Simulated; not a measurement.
# TiFe (Pm-3m): a series of runs

One crystal, TiFe, is run at these levels: revPBE+U, r2SCAN+U, LDA; tasks: single point, elastic constants.

Everything below comes from runs of the program. Logs are shortened: lines on timing, memory, paths and dates and some standing lists are left out, and cuts for length are marked.

### Step 1. The crystal as given

Symmetry: Pm-3m, No. 221, cubic system. Conventional cell: a = 2.976 Å, b = 2.976 Å, c = 2.976 Å, α = 90.00°, β = 90.00°, γ = 90.00°. Around Fe (site symmetry m-3m) lie 8 Ti at 2.58 Å. Ti (site symmetry m-3m) has 8 Fe at 2.58 Å as nearest neighbours.

### Step 2. Single point, revPBE+U, collinear spin, antiferromagnetic start

The input, input.yaml:

```yaml
crystal:
  lattice:
    - [2.976, 0.0, 0.0]
    - [0.0, 2.976, 0.0]
    - [0.0, 0.0, 2.976]
  atoms:
    - { symbol: Fe, position: [0.0, 0.0, 0.0], spin: 3.0 }
    - { symbol: Ti, position: [0.5, 0.5, 0.5], spin: -1.0 }
hamiltonian:
  xc: revpbe
  pseudopotentials: { kind: paw }
  hubbard:
    sites:
      - { species: Fe, l: d, u_eff: 8.0 }
      - { species: Ti, l: d, u_eff: 4.5 }
magnetization:
  spin_polarized: true
kpoints:
  mp_grid: { grid: [9, 9, 9] }
scf:
  occupations: { method: methfessel_paxton, width: 0.2 }
output:
  forces: true
  stress: true
  eigenvalues: true
```

Potentials or basis: built-in PAW.

Launch:

```console
dft run input.yaml --threads 2 --pin off --max-ram 5632MiB --backend cpu --events-out ev --progress --plain --runs-dir out
```

The log of the run:

```text
Warning: RAYON_NUM_THREADS=2 ignored (pool sized by the plan → 2); use --threads N
Fe: projections on atomic orbitals take those of the free atom [Ne] 3s2 3p6 3d6 4s2, of charge +0.00 (hamiltonian.pseudopotentials.projection_atoms); the dataset's partial waves leave at most 1.1e-6 of an orbital's norm unspanned inside its sphere
Ti: projections on atomic orbitals take those of the free atom [Ne] 3s2 3p6 3d2 4s2, of charge +0.00 (hamiltonian.pseudopotentials.projection_atoms); the dataset's partial waves leave at most 4.1e-7 of an orbital's norm unspanned inside its sphere
Engine: dft, x86_64-unknown-linux-gnu
Pseudopotentials: kind: paw
Pseudopotential: Fe, paw, valence charge 16, recommended cutoff 420 eV (normal), Fe.paw
Pseudopotential: Ti, paw, valence charge 12, recommended cutoff 420 eV (normal), Ti.paw
Functional definition: revPBE
  parameter kappa = 1.245
  parameter beta = 0.06672455060314922
  exchange = pbe_x(kappa = kappa, mu = beta*pi^2/3)
  correlation = pbe_c(beta = beta)
Crystal: 2 atoms, lattice volume = 26.357 Å³
Basis set: ecut = 420 eV, 485 PW (Γ), exchange–correlation on 40×40×40 points (8 copies of the dense FFT grid, shifted against one another)
Bands: 20, of which v1, the nominal top of the filled ones, is band 14 counted from 1 (13 counted from 0)
Symmetry: 48 space group operations
Space group: Pm-3m (ITA 221), of the structure as read, at distance tolerance 3.0e-5 Å
Magnetic group: BNS 221.92 (UNI 1594), of the structure as read, at distance tolerance 3.0e-5 Å
k-points: 35 of 729
Non-local potential: Fe, projectors of the file, l = 0: 3, l = 1: 2, l = 2: 3, l = 3: 1
Non-local potential: Ti, projectors of the file, l = 0: 3, l = 1: 2, l = 2: 3, l = 3: 1
PAW form: soft (Blöchl's): semilocal exchange-correlation on the pseudo side does not see the compensation charge
PAW frozen core: Fe, regenerated for the run's functional, and the local potential with it (the file was generated under x = pbe(κ = 0.804, μ = 0.2195149727645171), c = pbe(β = 0.06672455060314922))
PAW frozen core: Ti, regenerated for the run's functional, and the local potential with it (the file was generated under x = pbe(κ = 0.804, μ = 0.2195149727645171), c = pbe(β = 0.06672455060314922))
PAW one-centre angular grid: Fe, 590 points (default); XC on 64 Gauss nodes
PAW one-centre angular grid: Ti, 590 points (default); XC on 64 Gauss nodes
Initial density: superposition of atomic densities (chi_scale 0.1, normalization cell)
Starting moments: Σ|m| = 4 μB on 2 of 2 sites
Initial wavefunctions: pseudopotential atomic-orbital guess
Functional: x = revpbe(κ = 1.245, μ = 0.2195149727645171), c = pbe(β = 0.06672455060314922)
SCF iter   1: F=—  HF=-6976.878701 eV  |F-HF|=—  |Δ(HF+E_count)|=         —  Δρ=5.82e-2 (↑4.35e-2 ↓5.82e-2)  dr2=3.57e0  dr2_m=9.22e-2  M=1.412 μB ∫|m|=3.902 μB  β_m=0.30  ethr=3.10e-3  ⟨swp⟩=4.3  Hψ=5142  notcnv=0
preconditioner: auto → none  [metal: Δε(μ)=0.020 eV  Ē_g=7.478 eV  σ=0.200 eV  W_gap=0.06  n_scr=6 (ndim 8)  ℏωp=25.1 eV  f_vac=0.000  D(μ)=1.67/eV (n_scr^D=18)  sad-step TF]
SCF iter   2: F=—  HF=-6976.722625 eV  |F-HF|=—  |Δ(HF+E_count)|=   1.56e-1  Δρ=4.10e-2 (↑2.92e-2 ↓4.10e-2)  dr2=6.57e-1  dr2_m=1.47e-1  M=1.240 μB ∫|m|=4.411 μB  β_m=1.00  ethr=3.10e-3  ⟨swp⟩=2.2  Hψ=2425  notcnv=0  defer=69
SCF iter   3: F=—  HF=-6976.974932 eV  |F-HF|=—  |Δ(HF+E_count)|=   2.52e-1  Δρ=2.06e-2 (↑2.06e-2 ↓1.94e-2)  dr2=2.52e-1  dr2_m=3.94e-2  M=0.802 μB ∫|m|=4.725 μB  β_m=0.30  ethr=2.35e-3  ⟨swp⟩=2.1  Hψ=2122  notcnv=0  defer=69
SCF iter   4: F=—  HF=-6977.223238 eV  |F-HF|=—  |Δ(HF+E_count)|=   2.48e-1  Δρ=3.00e-2 (↑1.44e-2 ↓3.00e-2)  dr2=6.93e-2  dr2_m=1.04e-1  M=0.669 μB ∫|m|=5.060 μB  β_m=1.00  ethr=9.00e-4  ⟨swp⟩=1.7  Hψ=2081  notcnv=0  defer=65
SCF iter   5: F=—  HF=-6977.484398 eV  |F-HF|=—  |Δ(HF+E_count)|=   2.61e-1  Δρ=2.22e-2 (↑6.97e-3 ↓2.22e-2)  dr2=1.85e-1  dr2_m=2.39e-2  M=0.459 μB ∫|m|=5.015 μB  β_m=0.30  ethr=2.48e-4  ⟨swp⟩=2.1  Hψ=2658  notcnv=0  defer=65
SCF iter   6: F=—  HF=-6977.647331 eV  |F-HF|=—  |Δ(HF+E_count)|=   1.63e-1  Δρ=1.19e-2 (↑5.49e-3 ↓1.19e-2)  dr2=2.99e-2  dr2_m=1.49e-2  M=0.403 μB ∫|m|=5.246 μB  β_m=1.00  ethr=2.48e-4  ⟨swp⟩=2.8  Hψ=2833  notcnv=0  defer=70
SCF iter   7: F=—  HF=-6977.774438 eV  |F-HF|=—  |Δ(HF+E_count)|=   1.27e-1  Δρ=4.51e-3 (↑2.06e-3 ↓4.51e-3)  dr2=9.44e-3  dr2_m=1.13e-3  M=0.354 μB ∫|m|=5.277 μB  β_m=0.30  ethr=1.07e-4  ⟨swp⟩=1.8  Hψ=1612  notcnv=0  defer=68
SCF iter   8: F=—  HF=-6977.862534 eV  |F-HF|=—  |Δ(HF+E_count)|=   8.81e-2  Δρ=7.14e-3 (↑3.29e-3 ↓7.14e-3)  dr2=1.02e-2  dr2_m=5.71e-3  M=0.335 μB ∫|m|=5.208 μB  β_m=0.30  ethr=3.37e-5  ⟨swp⟩=2.1  Hψ=2302  notcnv=0  defer=68
Mixer restart at iter 8: flushing history
spin-set hold released at iteration 8 (site moments contracting): the magnetisation degrees of freedom join the quasi-Newton model from the next iteration; the mixer history was flushed
SCF iter   9: F=—  HF=-6977.920279 eV  |F-HF|=—  |Δ(HF+E_count)|=   5.77e-2  Δρ=4.80e-3 (↑4.46e-3 ↓4.80e-3)  dr2=1.15e-2  dr2_m=2.87e-3  M=0.318 μB ∫|m|=5.273 μB  β_m=0.52  ethr=3.37e-5  ⟨swp⟩=2.1  Hψ=1974  notcnv=0  defer=67
SCF iter  10: F=—  HF=-6978.005471 eV  |F-HF|=—  |Δ(HF+E_count)|=   8.52e-2  Δρ=3.09e-2 (↑4.22e-3 ↓3.09e-2)  dr2=3.27e-1  dr2_m=4.63e-2  M=0.255 μB ∫|m|=5.026 μB  β_m=0.08  ethr=3.37e-5  ⟨swp⟩=2.3  Hψ=2839  notcnv=0  defer=64  recentre
Mixer restart at iter 10: flushing history
SCF iter  11: F=—  HF=-6977.175493 eV  |F-HF|=—  |Δ(HF+E_count)|=         —  Δρ=1.43e-2 (↑9.81e-3 ↓1.43e-2)  dr2=5.20e-3  dr2_m=3.38e-2  M=0.194 μB ∫|m|=5.152 μB  β_m=1.00  ethr=3.37e-5  ⟨swp⟩=2.2  Hψ=3119  notcnv=0  defer=63
[... 58 lines left out ...]
SCF iter   7: F=—  HF=-6978.536386 eV  |F-HF|=—  |Δ(HF+E_count)|=   8.37e-6  S|Δr|=    0.00e0  Δρ=3.29e-5 (↑4.88e-6 ↓3.29e-5)  dr2=2.69e-7  dr2_m=7.00e-8  M=0.340 μB ∫|m|=4.908 μB  β_m=0.94  ethr=1.32e-9  ⟨swp⟩=2.4  Hψ=5758  notcnv=0
SCF iter   8: F=-6978.536387 eV  HF=-6978.536387 eV  |F-HF|=3.99e-8  |Δ(HF+E_count)|=   4.85e-7  S|Δr|=    0.00e0  Δρ=1.41e-5 (↑2.45e-6 ↓1.41e-5)  dr2=3.07e-8  dr2_m=1.15e-8  M=0.340 μB ∫|m|=4.908 μB  ethr=3.57e-10  ⟨swp⟩=2.1  Hψ=11494  notcnv=0
SCF 4 converged in 8 iterations: F = -6978.536387 eV  dr2 = 3.07e-8
iter 1 solved again at ethr=2.89e-11 eV; its pass at ethr=3.10e-3 eV (dr2=8.09e-9 eV) is discarded
SCF iter   1: F=—  HF=-6978.548990 eV  |F-HF|=—  |Δ(HF+E_count)|=         —  Δρ=7.08e-6 (↑3.38e-6 ↓7.08e-6)  dr2=1.10e-8  dr2_m=3.63e-9  M=0.335 μB ∫|m|=4.909 μB  β_m=0.30  ethr=2.89e-11  ⟨swp⟩=3.0  Hψ=17295  notcnv=0
preconditioner: auto → none  [metal: Δε(μ)=0.043 eV  Ē_g=8.095 eV  σ=0.100 eV  W_gap=0.11  n_scr=6 (ndim 8)  ℏωp=25.1 eV  f_vac=0.000  D(μ)=0.76/eV (n_scr^D=6)]
SCF iter   2: F=-6978.548990 eV  HF=-6978.548990 eV  |F-HF|=8.29e-9  |Δ(HF+E_count)|=   2.69e-9  Δρ=5.61e-6 (↑2.18e-6 ↓5.61e-6)  dr2=1.87e-9  dr2_m=3.00e-9  M=0.335 μB ∫|m|=4.909 μB  ethr=2.89e-11  ⟨swp⟩=2.1  Hψ=6449  notcnv=0
SCF 5 converged in 2 iterations: F = -6978.548990 eV  dr2 = 1.87e-9
Symmetry: 4 space group operations
k-points: 205 of 729
iter 1 solved again at ethr=6.67e-12 eV; its pass at ethr=3.57e-6 eV (dr2=1.87e-9 eV) is discarded
SCF iter   1: F=—  HF=-6978.548990 eV  |F-HF|=—  |Δ(HF+E_count)|=         —  Δρ=5.60e-6 (↑2.18e-6 ↓5.60e-6)  dr2=1.87e-9  dr2_m=3.00e-9  M=0.335 μB ∫|m|=4.909 μB  ethr=6.67e-12  ⟨swp⟩=1.0  Hψ=42447  notcnv=0
SCF iter   2: F=—  HF=-6978.548989 eV  |F-HF|=—  |Δ(HF+E_count)|=   8.19e-7  Δρ=3.59e-5 (↑2.49e-5 ↓3.59e-5)  dr2=5.22e-7  dr2_m=7.86e-8  M=0.335 μB ∫|m|=4.909 μB  ethr=3.57e-6  ⟨swp⟩=1.0  Hψ=30845  notcnv=0
SCF iter   3: F=-6978.548990 eV  HF=-6978.548990 eV  |F-HF|=2.24e-8  |Δ(HF+E_count)|=   6.94e-7  Δρ=7.08e-6 (↑5.61e-6 ↓7.08e-6)  dr2=3.23e-8  dr2_m=1.40e-9  M=0.335 μB ∫|m|=4.909 μB  ethr=3.57e-10  ⟨swp⟩=1.1  Hψ=22293  notcnv=0
an SCF along what the orbitals of the run's state read of its open shells (or to have them read: on a GPU, or by another smearing), with 44 of the crystal's symmetry operations given up (205 k-points in place of 35), reached no lower state that the run goes on to. This is no proof of a minimum
this state was not tested for a lower state beside it, because cold or Methfessel-Paxton smearing, or corrected tetrahedra, fill the levels in a way that the test cannot read (fill_not_monotonic; see scf.lower_state_search)
SCF converged after 8 iterations
Magnetization: 0.3401 μB (14.1701 up, 13.8299 down)
Absolute magnetization: 4.9084 μB (∫|ρ↑−ρ↓|, with the PAW one-centre terms)
Spin contamination: 2.2656 ħ² per cell (⟨S²⟩ above its minimum at these occupations)
Per-site moments (μB) at R_I (Å): [(2.593332059549134, 1.0631327856857768), (-1.641641869969407, 1.0631327856857768)]
Free energy (F): -6978.536387 eV
Harris-Foulkes:  -6978.536387 eV  (|F-HF|=3.99e-8)
Internal energy: -6978.538768 eV  (E = F + TS)
E sigma→0 (E₀):  -6978.536982 eV
Entropy (-TS):   0.002381 eV (1.191 meV/atom)
Fermi energy:    17.526955 eV
--- Per-component energies (eV) ---
  E_band       = -349.443242
  E_kinetic    = 633.471771
  E_local      = -2997.212970  (includes V_loc(G=0)·N_el)
  E_nonlocal   = 237.463403
  E_hartree    = 1279.720519
  E_xc         = -217.209194
  E_vxc        = -275.742665  (∫ρ·V_xc dr)
  E_hubbard    = 5.419165  (on-site DFT+U / exact-exchange correction)
  E_vhub       = -23.249496  (the Hubbard potential's part of the band-sum identity)
  E_paw        = -2429.410063  (= ΣΔE_a)
  E_vpaw       = -483.604048  (= ΣTr[D̂ρ^β])
  E_aug_tail   = 0.000910  (compensation charges beyond the density's cutoff)
  E_ewald      = -3490.710198
  E_core_change = -0.072111  (= ΣΔE_core)
  E_smearing   = 0.002381  (= −TS)
  E_closure    = -0.000000  (closes the sum)
  Σ components = -6978.536387   (vs F -6978.536387, Δ=0.00e0)
--- Forces (eV/Å), atoms counted from 1 ---
  atom   1  Fe    -0.00000000     0.00000000    -0.00000000
  atom   2  Ti     0.00000000     0.00000000     0.00000000
  max |Σ_I F_I| component: 2.68e-29 eV/Å
--- Stress (GPa, compression-positive) ---
       52.617824       0.865886       0.865886
        0.865886      52.617824       0.865886
        0.865886       0.865886      52.617824
  P = ⅓ Tr σ = 52.6178 GPa (526.178 kbar)
--- Band table (eV; the first three rows and the last of 170) ---
  k-point 0 ↑: bands = ["-70.0000", "-38.0722", "-36.5381", "-35.8119", "-35.8119", "-14.4518", "-14.4518", "-13.6269", "10.1243", "10.5313", "10.5313", "11.9717", "13.0995", "13.0995", "20.5294", "20.5294", "23.0214", "23.0214", "23.8012", "26.9429"]
  k-point 1 ↑: bands = ["-69.9997", "-38.0701", "-36.5380", "-35.8131", "-35.8110", "-14.4773", "-14.4506", "-13.6392", "10.3574", "10.5647", "10.6574", "11.9422", "13.0462", "13.0932", "20.4753", "20.5234", "22.6397", "22.8283", "23.5503", "26.0076"]
  k-point 2 ↑: bands = ["-69.9991", "-38.0622", "-36.5377", "-35.8163", "-35.8087", "-14.5459", "-14.4474", "-13.6667", "10.6508", "10.7149", "11.3264", "11.8643", "12.9160", "13.0854", "20.1545", "20.3334", "21.9332", "22.2567", "23.3040", "24.5343"]
  k-point 84 ↓: bands = ["-66.9487", "-39.5407", "-33.2432", "-33.0196", "-33.0191", "-16.1254", "-16.1225", "-15.8413", "13.2038", "13.3428", "13.6884", "15.6792", "15.8535", "18.9692", "20.1056", "20.5623", "23.4513", "23.5949", "24.9647", "25.9184"]
Occupation matrices written to <dir>
```

Wall time 47 s (2 threads of Intel Xeon Platinum 8175M at 2.50GHz (Skylake/Cascade Lake), shared host); peak memory 0.92 GiB.

The run converged, but a check on its numbers failed (symmetry, net force, bounds or a known fault of this set-up), so they aren't taken as properties of the crystal.

Caveat: the magnetic or orbital state may not be the lowest; the result breaks the symmetry of the cell; the pressure on the cell as given is tens of GPa; the PAW data sets come from PBE, with cores solved anew for the run's functional, which leaves a small shift of forces and pressure; the U is typed as a test and isn't derived for this compound.

### Step 3. Single point, r2SCAN+U, collinear spin, ferromagnetic start

The input, input.yaml:

```yaml
crystal:
  lattice:
    - [2.976, 0.0, 0.0]
    - [0.0, 2.976, 0.0]
    - [0.0, 0.0, 2.976]
  atoms:
    - { symbol: Fe, position: [0.0, 0.0, 0.0], spin: 3.0 }
    - { symbol: Ti, position: [0.5, 0.5, 0.5], spin: 1.0 }
hamiltonian:
  xc: r2scan
  pseudopotentials: { kind: paw }
  hubbard:
    sites:
      - { species: Fe, l: d, u_eff: 3.0 }
      - { species: Ti, l: d, u_eff: 3.5 }
magnetization:
  spin_polarized: true
kpoints:
  mp_grid: { grid: [9, 9, 9] }
scf:
  occupations: { method: methfessel_paxton, width: 0.1 }
output:
  forces: true
  stress: true
  eigenvalues: true
```

Potentials or basis: built-in PAW.

Launch:

```console
dft run input.yaml --threads 2 --pin off --max-ram 5632MiB --backend cpu --events-out ev --progress --plain --runs-dir out
```

Run time: 8.9 s. Hardware: 2 threads of Intel Xeon Platinum 8175M at 2.50GHz (Skylake/Cascade Lake), shared host; peak memory 0.46 GiB.

The run converged. Its results:

```yaml
Free_energy: -6985.5028 eV
Pressure: 26.9 GPa
Band_gap_on_the_k_mesh: none (metal or under the smearing width)
Net_moment: 0.29 μB per cell
Absolute_moment: 5.04 μB per cell
Site_moments: Fe +2.63; Ti -1.54 μB
```

Levels at points of the mesh, in eV from the Fermi level:
Spin up:
```csv
k point,band 10,band 11,band 12,band 13,band 14,band 15,band 16,band 17,band 18,band 19
"(0.00, 0.00, 0.00)",-5.61,-5.61,-3.57,-3.57,-3.57,2.82,2.82,5.70,5.70,5.70
```
Spin down:
| k point | band 10 | band 11 | band 12 | band 13 | band 14 | band 15 | band 16 | band 17 | band 18 | band 19 |
| --- | --- | --- | --- | --- | --- | --- | --- | --- | --- | --- |
| (0.00, 0.00, 0.00) | -2.92 | -2.92 | -0.42 | -0.42 | -0.42 | 2.98 | 2.98 | 2.98 | 3.42 | 3.42 |

Eigenvalues of the final occupation matrices:
```
  site  spin  trace               eigenvalues
site 1     1   4.80  0.96 0.96 0.96 0.96 0.96
site 1     2   2.01  0.16 0.16 0.56 0.56 0.56
site 2     1   0.42  0.06 0.06 0.10 0.10 0.10
site 2     2   2.53  0.40 0.40 0.58 0.58 0.58
```

Caveat: the magnetic or orbital state may not be the lowest; the PAW data sets come from PBE, with cores solved anew for the run's functional, which leaves a small shift of forces and pressure; the U is typed as a test and isn't derived for this compound; the starting moments weren't kept. The state reached can hang on the start; a lower one may exist.

### Step 4. Elastic constants, LDA, collinear spin, ferromagnetic start

The input, input.yaml:

```yaml
crystal:
  lattice:
    - [2.976, 0.0, 0.0]
    - [0.0, 2.976, 0.0]
    - [0.0, 0.0, 2.976]
  atoms:
    - { symbol: Fe, position: [0.0, 0.0, 0.0], spin: 3.0 }
    - { symbol: Ti, position: [0.5, 0.5, 0.5], spin: 1.0 }
hamiltonian:
  xc: lda
  pseudopotentials: { kind: paw }
magnetization:
  spin_polarized: true
kpoints:
  mp_grid: { grid: [7, 7, 7] }
scf:
  occupations: { method: fermi_dirac, width: 0.05 }
output:
  forces: true
  stress: true
elastic:
  mode: clamped_ion
  stencil: two_point
```

Potentials or basis: built-in PAW.

Launch:

```console
dft run input.yaml --threads 2 --pin off --max-ram 5632MiB --backend cpu --events-out ev --progress --plain --runs-dir out
```

The log of the run:

```text
Warning: RAYON_NUM_THREADS=2 ignored (pool sized by the plan → 2); use --threads N
[... 4 set-up lines as earlier in the session ...]
Functional definition: SPW92
  exchange = slater_x
  correlation = pw_c
Crystal: 2 atoms, lattice volume = 26.357 Å³
Basis set: ecut = 420 eV, 485 PW (Γ)
Bands: 20, of which v1, the nominal top of the filled ones, is band 14 counted from 1 (13 counted from 0)
[... 2 set-up lines as earlier in the session ...]
Magnetic group: BNS 221.92 (UNI 1594), of the structure as read, at distance tolerance 3.0e-5 Å
k-points: 20 of 343
[... 4 set-up lines as earlier in the session ...]
[... 113 lines left out ...]
  k-point 1 ↑: bands = ["-69.4039", "-39.6655", "-35.8589", "-35.8527", "-35.8527", "-16.1395", "-16.0733", "-16.0733", "9.7240", "13.2075", "13.2117", "15.6915", "15.6915", "15.8068", "17.6318", "17.9569", "19.2253", "19.2253"]
  k-point 2 ↑: bands = ["-69.4026", "-39.6549", "-35.8711", "-35.8509", "-35.8509", "-16.2777", "-16.0646", "-16.0646", "10.8526", "13.5911", "13.7482", "15.6573", "15.6573", "16.0301", "16.9791", "18.0108", "18.2646", "18.2646"]
  k-point 19 ↓: bands = ["-69.3960", "-39.5757", "-35.8849", "-35.8847", "-35.8847", "-16.3103", "-16.3103", "-16.3098", "14.3037", "14.5508", "14.5508", "14.8514", "14.8909", "14.8909", "16.8320", "16.8320", "19.8069", "19.8069"]
--- Elastic constants: 2 strain directions × 2 members + reference (group order 48) ---
  dense FFT box of the reference and of every strained cell: 20×20×20
  strains applied: 11, 23; error gains: componentwise 1.00 (the most a stress slope's error grows in a printed constant), spectral 1.73 (1 for all six strains in a standard setting)
  C = ∂σ_k/∂η_j (tension-positive GPa; Voigt order 11 22 33 23 13 12):
       328.372     64.081     64.081     -0.000     -0.000     -0.000
        64.081    328.372     64.081     -0.000     -0.000     -0.000
        64.081     64.081    328.372     -0.000     -0.000     -0.000
         0.000     -0.000     -0.000     54.274      0.000      0.000
         0.000      0.000     -0.000      0.000     54.274      0.000
         0.000     -0.000     -0.000      0.000      0.000     54.274
  reference stress σ⁰ (GPa):     17.177     17.177     17.177     -0.000     -0.000      0.000
  C* (energy form; C + prestress term) asymmetry max|C*_kj − C*_jk| = 1.421e-14 GPa — a small one proves nothing (zero by symmetry where the batch's group is 432, −43m or m−3m); a large one is finite-difference/SCF noise where every solve meets its electron count
  moduli (Voigt/Reuss/Hill, GPa): K = 152.18/152.18/152.18   G = 85.42/71.01/78.22   E = 200.33   ν = 0.281
  mechanically stable: yes (min eigenvalue of sym C = 54.27 GPa)
  strain η (Voigt 11):  stress-route row diagonal C_11 = 328.37 GPa, energy-path curvature d²(F+E_count+ΔE)/dδ²/Ω₀ = 331.04 GPa
         δ    σ_11 (GPa)             F (eV)   n_scf  n_hpsi   n_pw
    -2.000e-3      16.5174       -6871.2220321      11   15583    526
     2.000e-3      17.8309       -6871.2107178       8   12056    526
  strain η (Voigt 23):  stress-route row diagonal C_44 = 54.27 GPa, energy-path curvature d²(F+E_count+ΔE)/dδ²/Ω₀ = 47.95 GPa
         δ    σ_23 (GPa)             F (eV)   n_scf  n_hpsi   n_pw
    -2.000e-3      -0.1085       -6871.2164727      10   22276    526
     2.000e-3       0.1085       -6871.2164727       7   17316    526
```

elastic.tsv:

```text
[... 16 lines left out ...]
6	6.3108872418e-30	-9.8955307869e-30	-2.2278247790e-61	5.3170218209e-31	3.2768676927e-63	5.4273611554e1	4.6322223661e-17	4.6322223661e-17	4.6322223661e-17	5.3170218209e-31	3.2768676927e-63	5.4273611554e1	-2.8569596450e-33	5.1542130904e-33	-4.2764235361e-49	5.1589173315e-34	3.1794282782e-66	2.1208219542e-2
```

Wall time 4.7 s (2 threads of Intel Xeon Platinum 8488C (Sapphire Rapids), shared host); peak memory 0.49 GiB.

What came out:

| Item | Value |
| --- | --- |
| Free energy | -6871.2165 eV |
| Pressure | -17.2 GPa |
| Band gap on the k mesh | none (metal or under the smearing width) |
| Net moment | 0.00 μB per cell |
| Absolute moment | 0.00 μB per cell |
| Clamped-ion elastic constants C11, C12, C44 | 328, 64, 54 GPa |
| Voigt bulk modulus | 152 GPa |

Elastic tensor in Voigt notation (GPa, ions clamped, in the Cartesian axes of the cell as first typed):
```
328  64  64   0   0   0
 64 328  64   0   0   0
 64  64 328   0   0   0
  0   0   0  54   0   0
  0   0   0   0  54   0
  0   0   0   0   0  54
```

Caveat: the cell is more than 3 GPa from zero pressure, which shifts response properties; the starting moments collapsed, and a magnetic state may lie lower; elastic constants of metals need much finer meshes, so these are rough; so large a pressure means that the cell lies far from this level's equilibrium, or that cutoff or potentials fall short; the PAW data sets come from PBE, with cores solved anew for the run's functional, which leaves a small shift of forces and pressure.
